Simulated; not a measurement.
## TaS2: the effect of functional

The system is TaS2.

```xyz
3
Lattice="3.3275 0.0000 0.0000 -1.6638 2.8817 0.0000 0.0000 0.0000 5.8207" Properties=species:S:1:pos:R:3 pbc="T T T"
Ta    0.0000    0.0000    0.0000
S     1.6638    0.9606    4.3655
S     0.0000    1.9211    1.4552
```

The cell isn't the ideal one: volume scaled by 0.98.

Alike in all runs:

| Quantity | Value |
| --- | --- |
| Program | unnamed code |
| Task | single point |
| Potentials or basis | all-electron LAPW, scalar-relativistic |
| Basis error allowed | 0.002 eV/atom |
| k mesh | 9 × 9 × 5 |
| Occupations | fermi-dirac, width 0.05 eV |
| Spin | no spin polarisation |

Problem. One run gave: pressure 11.2 GPa; largest force 1.36 eV/Å. Which functional did it use?
A. PBEsol
B. r2SCAN
C. LDA

Solution. B.

| functional | cutoff | pressure (GPa) | largest force (eV/Å) |
| --- | --- | --- | --- |
| LDA | 264 eV (chosen from the basis error) | 4.4 | 1.12 |
| PBEsol | 263 eV (chosen from the basis error) | 7.5 | 1.34 |
| r2SCAN | 263 eV (chosen from the basis error) | 11.2 | 1.36 |

Caveats: forces of over 1 eV/Å show positions far from the minimum, so gaps and moduli don't describe the material at rest; this functional lacks dispersion, which binds the layers, so the pressure and a relaxed spacing across them are unreliable (some runs).

Wall-clock times with 3 atoms in the input: LDA single point, 4.1 s; PBEsol single point, 4.3 s; r2SCAN single point, 5.3 s. They ran on 2 threads of AMD EPYC 9R45 (Zen 5). Launch command: `dft run input.yaml --threads 2 --pin off --max-ram 6144MiB --backend cpu --events-out ev --progress --plain --runs-dir out`. This isn't a like-for-like benchmark. The hosts were shared with other jobs. The program was a development build.
